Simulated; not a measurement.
SiO₂: gradients before and after relaxing the atoms

Start: a computed structure from the Materials Project (it need not be an observed phase).

```cif
data_SiO2
_symmetry_space_group_name_H-M 'P3_121'
_symmetry_Int_Tables_number 152
_cell_length_a 4.9150
_cell_length_b 4.9150
_cell_length_c 5.4313
_cell_angle_alpha 90.000
_cell_angle_beta 90.000
_cell_angle_gamma 120.000
loop_
_atom_site_label
_atom_site_type_symbol
_atom_site_symmetry_multiplicity
_atom_site_Wyckoff_symbol
_atom_site_fract_x
_atom_site_fract_y
_atom_site_fract_z
Si Si 3 a 0.5311 0.5311 0.0000
O O 6 c 0.2692 0.4134 0.7849
```

One atom of each set is listed.

All values are calculated (DFT, PBE, plane waves and PAW, scalar-relativistic, 420 eV cutoff, Γ-centred 6×6×5 k-points, Fermi–Dirac smearing 0.01 eV), not measured.

The largest force at the start is 0.28 eV/Å. Relaxing the ions at fixed cell moves them by 0.039 Å at most (atom 6, O) and 0.033 Å rms. End positions:

Si (0.5334, 0.5334, 0.0000)
O (0.2733, 0.4103, 0.7804)

```
site  moved (Å)               first shell before                first shell after  V_zz before (10²¹ V/m²)  η before
  Si      0.012               4 O at 1.61–1.62 Å               4 O at 1.62–1.63 Å                     0.82      0.51
   O      0.039  2 Si at 1.61–1.62 Å, angle 143°  2 Si at 1.62–1.63 Å, angle 141°                     9.25      0.20
```

Q: What are V_zz and η after the relaxation?

A: 

```
site  V_zz after  η after  change of V_zz
  Si        0.70     0.50           -0.12
   O        9.38     0.24           +0.13
```

The largest change of V_zz is on O, from 9.25 to 9.38. In per cent, |V_zz| changes by -15 on Si, +1 on O (all sites that start above 0.5).

Of two timed runs behind this (inputs of 9 atoms), the shorter needed 17 s of wall time and the longer 44 s, on one thread of Arm Neoverse V1. Launch command: `dft run input.yaml --threads 1 --pin off --max-ram 3072MiB --backend cpu --events-out ev --progress --plain --runs-dir out`. The hosts were shared, and the program was a development build.
